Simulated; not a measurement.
## MnAl$_{12}$: do energies and stresses tell the same story?

Theory: DFT r2SCAN, scalar-relativistic, plane waves, PAW.

Plane waves to 500 eV, a k mesh through Γ of 8×8×8 on the computed 13-atom cell and Gaussian smearing (0.10 eV); collinear spin from starting moments 0.86 0 0 0 0 0 0 0 0 0 0 0 0 μB.

Relaxed cell: Im-3, a = 7.422 Å, b = 7.422 Å, c = 7.422 Å, α = 90.00°, β = 90.00°, γ = 90.00°, 13 atoms in the primitive cell. Whether it is the stable form of this composition wasn't checked.

Energies at zero smearing and pressures from the stress tensor, at volumes with shape and atoms relaxed:
```tsv
V (Å³/atom)	E − E(first) (meV/atom)	P (GPa)
13.839	0.00	16.24
14.311	-39.89	11.05
14.782	-65.68	6.64
15.254	-79.63	3.03
15.726	-83.96	-0.01
16.198	-80.10	-2.48
16.670	-69.81	-4.38
17.299	-48.62	-6.35
```

Problem. Check P = −dE/dV between neighbouring volumes, and get the bulk modulus from the pressures alone.

Solution. With 1 eV/Å³ = 160.2 GPa:
| middle V (Å³/atom) | −ΔE/ΔV (GPa) | mean P (GPa) |
| --- | --- | --- |
| 14.075 | 13.547 | 13.648 |
| 14.547 | 8.759 | 8.848 |
| 15.018 | 4.736 | 4.836 |
| 15.490 | 1.471 | 1.510 |
| 15.962 | -1.311 | -1.246 |
| 16.434 | -3.495 | -3.429 |
| 16.984 | -5.398 | -5.365 |

The two differ by 0.10 GPa at most. The mean of two end pressures misses the average over a step by about ΔV² P″/12, up to 0.07 GPa here; with that taken off 0.04 GPa remains, from the smearing term (the stress is the derivative of the free energy), the finite cutoff, the mesh or the relaxation's tolerance. The largest site moment goes from 0.00 to 1.85 μB along the series, which bends P(V). Around V = 15.726 Å³/atom, the two neighbours give B = −V ΔP/ΔV = 15.726 × 5.51 / 0.944 = 91.9 GPa, against B0 = 89.1 GPa from the Birch–Murnaghan fit of the energies.

The state reached may not be the lowest one. Only parallel moments were tried here.

Only this magnetic start was tried.

Cost: 9 runs of about 41 core-minutes in all, on Oxide Virtual Turin-like Processor (Zen 5) (shared hosts).

Energies and stresses do tell the same story: both place equilibrium near 15.726 Å³/atom. The mean pressure lies above the energy slope in every interval, as expected when a convex P(V) curve is averaged from its end points. The curve flattens on expansion because the bonds weaken and the short-range repulsion fades.

The growth of the largest site moment from 0.00 to 1.85 μB has a natural electronic origin. Compression strengthens the mixing of Mn d states with the Al sp band and broadens them, while expansion narrows them until exchange can outweigh the kinetic cost of spin polarisation. Such a moment favours larger volumes and usually softens the lattice. A single smooth equation of state fitted across its growth can therefore blend stiffer and softer regimes, which probably contributes to the gap between 91.9 and 89.1 GPa. The agreement supports the numerical consistency of the equation of state, but it doesn't test the functional's description of Mn magnetism, since energy and stress would share that error.
